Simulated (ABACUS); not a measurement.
## Pa under changes of volume

One of the cells (25.441 Å³/atom); the others are scaled copies at fixed shape and fractional positions:

```xyz
1
Lattice="-1.9755 1.9755 1.6297 1.9755 -1.9755 1.6297 1.9755 1.9755 -1.6297" Properties=species:S:1:pos:R:3 pbc="T T T"
Pa    0.0000    0.0000    0.0000
```

| Item | Value |
| --- | --- |
| Program | ABACUS 3.10.1 |
| Functional | PBE |
| Potentials or basis | PseudoDojo NC SR 0.4.1 PBE standard, unnamed-code NC actinides |
| Cutoff | 1361 eV |
| Density cutoff | 5442 eV |
| Basis | DZP LCAO (the cutoffs set its grid) |
| k mesh | 11 × 11 × 11 |
| Occupations | fermi-dirac, width 0.05 eV |
| Spin | no spin polarisation |

```csv
volume (Å³/atom),energy over the lowest point (meV/atom),pressure (GPa)
23.944,14.37,4.5
24.443,4.00,2.3
24.942,0.00,0.4
25.441,?,?
25.939,9.02,-3.0
26.438,21.08,-4.5
```

Problem. What does the run at 25.441 Å³/atom give?

Solution. Energy over the lowest point 1.88 meV/atom; pressure -1.4 GPa.

Worked out: A Birch-Murnaghan fit of order 3 (a polynomial in V^(-2/3)) to the other rows has its minimum at 25.03 Å³/atom with B0 = V·E''(V) = 93 GPa and B' = 3.5 at fixed shape and positions, which overstates the stiffness. It gives 1.85 meV/atom at 25.441 Å³/atom, against the run's 1.88, and -dE/dV = -1.5 GPa, against -1.4.

Energies are extrapolated to zero smearing.

Caveats: the atomic orbitals were generated for these runs and aren't a published set; the basis of atomic orbitals isn't converged, which shifts pressures, moduli and gaps.

Run times: 6 timed runs behind this (PBE equation of state) took 15 to 20 s of wall time each (median 17 s), on 4 MPI ranks of Intel Xeon Platinum 8175M (Skylake/Cascade Lake). Launch command: `OMP_NUM_THREADS=1 mpirun -np 4 abacus > log`. The hosts were shared, so the times are rough.
